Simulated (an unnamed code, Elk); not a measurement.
# Field gradients against strain in AgCl

```yaml
crystal:
  lattice:
    - [0.00000, 2.77315, 2.77315]
    - [2.77315, 0.00000, 2.77315]
    - [2.77315, 2.77315, 0.00000]
  atoms:
    - { symbol: Ag, position: [0.50000, 0.50000, 0.50000] }
    - { symbol: Cl, position: [0.00000, 0.00000, 0.00000] }
```

Atom numbers follow the list: Ag1, Cl2.

The cell is COD entry 9011666, as deposited and not checked against the literature; nothing was relaxed.

The calculation used Elk 11.2.3 with local patches, DFT, PBE, all-electron APW+lo, Dirac cores, scalar-relativistic bands.

Numerical set-up: a Γ-centred 9×9×9 k mesh, Fermi–Dirac smearing of 0.0136 eV, R·Kmax = 8 on the mean sphere radius, lmax = 10, no spin polarisation; local orbitals for empty d or f shells were added to the species files; the unnamed code's LAPW agrees with Elk's plain run of this crystal within 0.15 eV in the gap (where the two part, Elk's levels and gaps are left out).

The strain is applied along the Cartesian axes of the cell as listed (γ is the engineering shear, twice εxy = εyz = εzx). Fractional coordinates are held (clamped ions).

The columns are Cartesian components of the electric field gradient at the nuclei, in 10²¹ V/m².

Spin–orbit coupling is left out, which moves gradients at and beside heavy atoms by some per cent and at worst by a factor of two.

Only quantities that a quadratic follows smoothly over the whole series are listed; rougher ones are left out.

| γ | Vxy at Ag1 | Vxy at Cl2 |
| --- | --- | --- |
| -0.0300 | 0.36 | -0.64 |
| -0.0200 | 0.24 | -0.43 |
| 0.0000 | 0.00 | 0.00 |
| 0.0200 | -0.22 | 0.44 |
| 0.0300 | -0.34 | 0.67 |

Task: Fit the series and give the gradient–strain slopes.

Result: Least-squares fits y = p0 + p1 x + p2 x² to the rows give Vxy at Ag1: p1 = -11.6, p2 = 8.8; Vxy at Cl2: p1 = 21.8, p2 = 17. The slopes p1 are in 10²¹ V/m² per unit strain, for clamped ions.

Task: One run, at γ = -0.0100, is withheld. Predict its row.

Result: The fits give 0.12, -0.22; the run gave 0.12, -0.22.

Wall times with 2 atoms in the input: unnamed code, 11 s, on one thread of various Arm Neoverse and Intel Xeon processors. Each time covers all that its run computed. The hosts were shared, and the unnamed code was a development build.
